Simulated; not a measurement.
## ScCd

```
CELL_PARAMETERS angstrom
3.52626 0.00000 0.00000
0.00000 3.52626 0.00000
0.00000 0.00000 3.52626
ATOMIC_POSITIONS crystal
Sc 0.50000 0.50000 0.50000
Cd 0.00000 0.00000 0.00000
```

Atoms are numbered in the order listed.

Conventional cell: a = 3.526 Å, b = 3.526 Å, c = 3.526 Å, α = 90.00°, β = 90.00°, γ = 90.00°. Sc (atom 1) is surrounded by 8 Cd at 3.05 Å. Cd (atom 2) has 8 Sc at 3.05 Å as nearest neighbours.

The cell is the one relaxed in the Materials Project (mp-1211), not relaxed further here; entries there can be hypothetical.

Spin polarisation is left out, and whether a magnetic state lies lower isn't shown here.

Levels of theory: DFT, r2SCAN, all-electron LAPW, scalar-relativistic; DFT, r2SCAN, PAW with the program's default frozen-core files, scalar-relativistic.

For LAPW: a Γ-centred 9×9×9 k mesh, Fermi–Dirac smearing of 0.05 eV, basis error target 0.5 meV/atom, no spin polarisation. PAW takes a cutoff of 500 eV at this cell (files made with PBE, cores remade for this functional). The runs share mesh, smearing and spin set-up. Values come from LAPW unless marked.

```yaml
Bader_charges_from_the_PAW_run: Sc1 +1.44, Cd2 -1.44 e
Volume_per_atom: 21.92 Å³
```

Question: Give the computed value. Band gap.

Answer: none: with an odd electron count and no spin polarisation the bands can't all be full, a metal in this set-up (spin order or a larger cell could open a gap).

Question: Löwdin charges (with 0.74 e of the cell spilling out of the atomic basis, so their sizes and signs hang on that basis): what does the calculation give?

Answer: Sc1 -0.09, Cd2 0.83 e.

Question: Predict this quantity. Density of states at the Fermi level (0.2 eV bin).

Answer: 1.85 states/eV per cell.

Question: Give the computed value. Pressure at this cell.

Answer: -0.23 GPa.

Of two timed runs behind this (inputs of 2 atoms), the shorter needed 6 s of wall time and the longer 6.9 s, on one thread (processor not recorded). The program was a development build.
